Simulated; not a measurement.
## MgZn2O3: energy from the work of forces and stress

```xyz
6
Lattice="3.0526 0.0000 0.0000 -1.5263 2.6436 0.0000 0.0000 0.0000 7.4520" Properties=species:S:1:pos:R:3 pbc="T T T"
Mg    0.0000    0.0000    0.0000
Zn    0.0000    1.7624    4.9811
Zn    1.5263    0.8812    2.4710
O     0.0000    1.7624    1.1975
O     1.5263    0.8812    6.2545
O     0.0000    0.0000    3.7260
```

All numbers below come from DFT PBE, scalar-relativistic, plane waves, PAW.

Settings: cutoff 420 eV, Γ-centred mesh 12×12×4 on the computed 6-atom cell, Gaussian smearing of 0.02 eV; no spin polarisation.

At the start the stress (GPa, compression positive, xx yy zz yz xz xy) is -0.75 -0.75 -0.82 0.00 0.00 0.00 and the forces (eV/Å) are Mg1 (0.00, 0.00, 0.00); Zn2 (0.00, 0.00, 0.02); Zn3 (0.00, 0.00, -0.02); O4 (0.00, 0.00, 0.00); O5 (0.00, 0.00, 0.00); O6 (0.00, 0.00, 0.00). Each variant moves atoms by u and then strains the cell by ε, so an atom ends at (r + u)(1 + ε); shears are tensor components, each standing twice in ε. The starting volume is 60.14 Å³.

Variant 1: strain (xx yy zz yz xz xy, %) -3.35 -2.73 -3.60 0.29 0.45 -0.22, moves (Å) Mg1 (0.134, 0.028, -0.075); Zn2 (-0.138, -0.104, 0.075); Zn3 (0.016, 0.161, -0.011); O4 (-0.005, 0.004, -0.090); O5 (-0.012, -0.155, -0.008); O6 (0.004, 0.066, 0.110). There the stress is 21.90 20.56 24.15 -2.12 -3.69 1.17 GPa and the forces (eV/Å) are Mg1 (-1.83, -0.78, 1.43); Zn2 (0.60, 0.60, -0.83); Zn3 (-0.12, -0.34, 0.21); O4 (0.49, -0.09, 0.86); O5 (0.94, 0.98, -0.21); O6 (-0.08, -0.38, -1.48).

Variant 2: strain (xx yy zz yz xz xy, %) -1.45 -0.08 1.99 2.00 1.05 0.36, moves (Å) Mg1 (0.064, -0.032, 0.053); Zn2 (0.128, 0.025, 0.027); Zn3 (-0.057, -0.090, -0.077); O4 (0.064, 0.199, -0.074); O5 (-0.064, -0.074, 0.112); O6 (-0.136, -0.027, -0.041). There the stress is 5.98 2.37 0.97 -4.81 -3.80 0.66 GPa and the forces (eV/Å) are Mg1 (-0.44, 0.29, -1.04); Zn2 (-0.41, -0.27, 0.40); Zn3 (-0.05, 0.46, 0.88); O4 (-0.21, -1.32, 1.29); O5 (0.68, 0.66, -1.36); O6 (0.44, 0.18, -0.17).

Variant 3: strain (xx yy zz yz xz xy, %) 3.01 2.10 4.06 -0.45 0.00 0.00, moves (Å) Mg1 (0.000, -0.023, 0.020); Zn2 (0.000, -0.032, 0.023); Zn3 (0.000, 0.011, 0.013); O4 (0.000, 0.006, -0.018); O5 (0.000, 0.015, -0.038); O6 (0.000, 0.023, -0.001). There the stress is -11.49 -10.88 -14.00 0.02 0.00 0.00 GPa and the forces (eV/Å) are Mg1 (0.00, 0.08, -0.14); Zn2 (0.00, 0.06, -0.13); Zn3 (0.00, -0.03, 0.15); O4 (0.00, -0.01, 0.03); O5 (0.00, -0.08, 0.26); O6 (0.00, -0.01, -0.18).

Variant 4: strain (xx yy zz yz xz xy, %) 1.36 1.36 4.36 0.00 0.00 0.00, moves (Å) Zn2 (0.000, 0.000, -0.117); Zn3 (0.000, 0.000, 0.117); O4 (0.000, 0.000, -0.232); O5 (0.000, 0.000, 0.232). There the stress is -1.38 -1.38 -10.82 0.00 0.00 0.00 GPa and the forces (eV/Å) are Mg1 (0.00, 0.00, 0.00); Zn2 (0.00, 0.00, 2.65); Zn3 (0.00, 0.00, -2.65); O4 (0.00, 0.00, 3.44); O5 (0.00, 0.00, -3.44); O6 (0.00, 0.00, 0.00).

Q: Estimate each change of free energy from forces and stresses by the trapezoid rule along the path (r + tu)(1 + tε), t from 0 to 1, and compare with the computed change.

A: The derivative of the energy along the path is −F·u(1 + tε) for the atoms and −V σ(1 + tε)⁻¹ : ε for the cell, with F, σ and V taken at t (σ positive in compression; 1 eV/Å³ = 160.2 GPa). Averaging t = 0 and t = 1 gives, in meV per atom:
| variant | work on atoms | work on cell | sum | computed |
| --- | --- | --- | --- | --- |
| 1 | 85.9 | 62.7 | 148.5 | 128.2 |
| 2 | 75.8 | 10.7 | 86.5 | 82.3 |
| 3 | 1.7 | 40.1 | 41.8 | 44.3 |
| 4 | 193.2 | 18.2 | 211.4 | 233.2 |

The rule is exact for a quadratic energy surface and overshoots a term ct³ by c/2, so the difference between the last two columns measures the net anharmonic part along the path (terms of opposite sign can cancel, and the finite basis adds a little): 5 to 16 % here. The largest difference belongs to a path far outside the harmonic range.

Run times: 5 timed runs behind this (PBE single point; inputs of 6 atoms) took 8.2 to 51 s of wall time each (median 38 s), on one thread (processor not recorded). The program was a development build.
